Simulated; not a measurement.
**Al3Cu (P4/mmm), work and stress of cleavage**

Method: DFT PBEsol, scalar-relativistic, plane waves, PAW. The runs took a 420 eV cutoff, a Γ-centred 17×6×6 mesh and Gaussian smearing (0.15 eV). No spin polarisation. Energies are free energies at this smearing, counted from the undisturbed cell; pressure is positive in compression.

Zero of the scan (relaxed at this level; it needn't be the usual structure):

```yaml
crystal:
  lattice:
    - [0.00000, -2.77968, 0.00000]
    - [0.00000, 0.00000, -7.60296]
    - [8.33905, 0.00000, 0.00000]
  atoms:
    - { symbol: Al, position: [0.00000, 0.50000, 0.24998] }
    - { symbol: Al, position: [0.00000, 0.50000, 0.58332] }
    - { symbol: Al, position: [0.00000, 0.50000, 0.91665] }
    - { symbol: Al, position: [0.50000, 0.77931, 0.08332] }
    - { symbol: Al, position: [0.50000, 0.77931, 0.41665] }
    - { symbol: Al, position: [0.50000, 0.77931, 0.74998] }
    - { symbol: Al, position: [0.50000, 0.22069, 0.08332] }
    - { symbol: Al, position: [0.50000, 0.22069, 0.41665] }
    - { symbol: Al, position: [0.50000, 0.22069, 0.74998] }
    - { symbol: Cu, position: [0.00000, 0.00000, 0.24998] }
    - { symbol: Cu, position: [0.00000, 0.00000, 0.58332] }
    - { symbol: Cu, position: [0.00000, 0.00000, 0.91665] }
```

The cut lies on the cell's a–b face, a (1 0 0) plane (indices in the standard cell, whose axes needn't be the Cartesian ones shown) of area 21.13 Å², between layers 1.39 Å apart. Vector c is lengthened by d along the normal with the atoms' Cartesian places fixed: one unrelaxed cut a cell. The traction is positive where the two halves pull on each other.

```csv
d (Å),energy (J/m²),traction (GPa)
0.00,0.00,-0.6
0.50,0.50,14.5
1.00,1.22,13.8
2.00,2.25,6.7
3.00,2.66,2.1
6.00,2.79,0.0
```

**Question.** What are the work of separation and the cleavage stress, and do they fit the universal binding curve?

**Answer.** The energy levels off near W ≈ 2.79 J/m² (the traction is down to 0.0 GPa), the energy of the two unrelaxed faces, 1.39 J/m² each on average. The largest sampled traction is 14.5 GPa at d = 0.50 Å, and a parabola through it and its two neighbours peaks at σ_max ≈ 16.1 GPa, d ≈ 0.73 Å. The curve E = W[1 − (1 + d/ℓ)exp(−d/ℓ)] peaks in traction at d = ℓ with σ_max = W/(eℓ); with 1 J/m² per Å = 10 GPa this W and σ_max give ℓ = 0.64 Å. A parabola through that curve at the same three d peaks at 0.71 Å, against 0.73 Å here, a fair fit. Real crystals break at far lower stress, because cracks concentrate it, and on the plane of lowest W, which needn't be this one.

The cut is rigid; relaxing the faces lowers these energies and usually the stresses.

In a metal these slopes depend on the k mesh and the smearing.

Cost: 6 runs of about 17 core-minutes in all, on Arm Neoverse V2 (shared hosts).